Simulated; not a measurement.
# What is wrong with this input? (TaO₂)

The input below was meant for crystalline TaO₂, with PBE, plane waves and PAW.

```yaml
crystal:
  lattice:
    - [5.007146, 0.0, 0.0]
    - [0.0, 5.007146, 0.0]
    - [0.0, 0.0, 2.876101]
  atoms:
    - { symbol: Ta, position: [0.0, 0.0, 0.5] }
    - { symbol: Ta, position: [0.5, 0.5, 0.0] }
    - { symbol: O, position: [0.714724, 0.285276, 0.5] }
    - { symbol: O, position: [0.285276, 0.714724, 0.5] }
    - { symbol: O, position: [0.214724, 0.214724, 0.0] }
    - { symbol: O, position: [0.785276, 0.785276, 0.0] }
basis:
  ecutwfc: 420
kpoints:
  mp_grid: { grid: [1, 1, 1] }
hamiltonian:
  xc: pbe
scf:
  occupations: { method: gaussian, width: 0.1 }
output:
  forces: true
  stress: true
  eigenvalues: true
```

Command:

```bash
dft run input.yaml --threads 1 --pin off --max-ram 2560MiB --backend cpu --events-out ev --progress --plain --runs-dir out
```

The program printed (HF is the Harris–Foulkes energy, dr2 the density residual in eV):

```text
Pseudopotential: Ta, paw, valence charge 13, recommended cutoff 420 eV (normal)
Pseudopotential: O, paw, valence charge 6, recommended cutoff 420 eV (normal)
Crystal: 6 atoms, lattice volume = 72.108 Å³
Basis set: ecut = 420 eV, 1413 PW (Γ), exchange–correlation on 72×72×40 points (8 copies of the dense FFT grid, shifted against one another)
Bands: 31, of which v1, the nominal top of the filled ones, is band 25 counted from 1 (24 counted from 0)
Symmetry: 16 space group operations
Space group: P42/mnm (ITA 136), of the structure as read, at distance tolerance 4.2e-5 Å
k-points: 1
Initial density: superposition of atomic densities, corrected by the library's trained network
SCF iter   1: HF=-22133.804710 eV  Δρ=6.46e-2  dr2=2.50e0
SCF iter   2: HF=-22134.864416 eV  Δρ=1.73e-1  dr2=2.00e1  recentre
SCF iter   3: HF=-22133.240291 eV  Δρ=3.08e-2  dr2=6.08e-1
SCF iter   4: HF=-22133.117824 eV  Δρ=9.23e-3  dr2=4.65e-2
automatic band count: iteration 4 solves 30 bands in place of 31: the levels show a gap, and the empty bands left out lie too high to hold charge; the band table lists the bands solved (type scf.n_extra_bands for more)
   ...
SCF iter   8: HF=-22133.115562 eV  Δρ=3.15e-4  dr2=6.70e-5
SCF iter   9: HF=-22133.115200 eV  Δρ=5.34e-5  dr2=1.47e-6
SCF iter  10: F=-22133.115200 eV  HF=-22133.115200 eV  Δρ=1.14e-5  dr2=4.02e-8
SCF 1 converged in 10 iterations: F = -22133.115200 eV  dr2 = 4.02e-8
SCF converged after 10 iterations
Free energy (F): -22133.115200 eV
E sigma→0 (E₀):  -22133.105478 eV
Entropy (-TS):   -0.019442 eV (-3.240 meV/atom)
Fermi energy:    11.871080 eV
--- Forces (eV/Å), atoms counted from 1 ---
  atom   1  Ta    -0.00000000    -0.00000000     0.00000000
  atom   2  Ta     0.00000000     0.00000000     0.00000000
  atom   3  O     -2.88815849     2.88815849     0.00000000
  atom   4  O      2.88815849    -2.88815849     0.00000000
  atom   5  O     -2.88815849    -2.88815849     0.00000000
  atom   6  O      2.88815849     2.88815849     0.00000000
--- Stress (GPa, compression-positive) ---
       -2.412429       0.000000       0.000000
        0.000000      -2.412429       0.000000
        0.000000       0.000000      49.943029
  P = ⅓ Tr σ = 15.0394 GPa (150.394 kbar)
```

**Question.** What is the cause?
A. Starting moments without spin polarisation
B. No empty bands beside a smearing
C. One k-point for a metal
D. A charge on a gapped cell under fixed occupations
E. An atom left out of the cell, with fixed occupations

**Answer.** C. One point can't sample a Fermi surface. The cure is a converged mesh.

Fix:

```diff
 kpoints:
-  mp_grid: { grid: [1, 1, 1] }
+  mp_grid: { grid: [8, 8, 12] }
```

With the mended input the run converges and gives a pressure of -1.12 GPa, a largest force of 0.078 eV/Å, no gap. The faulty run's energy lay 1.11 eV per atom higher.

The mended run took 24 s on 1 thread of Intel(R) Xeon(R) Processor @ 2.50GHz (Skylake/Cascade Lake) (shared host), peak memory 0.46 GiB.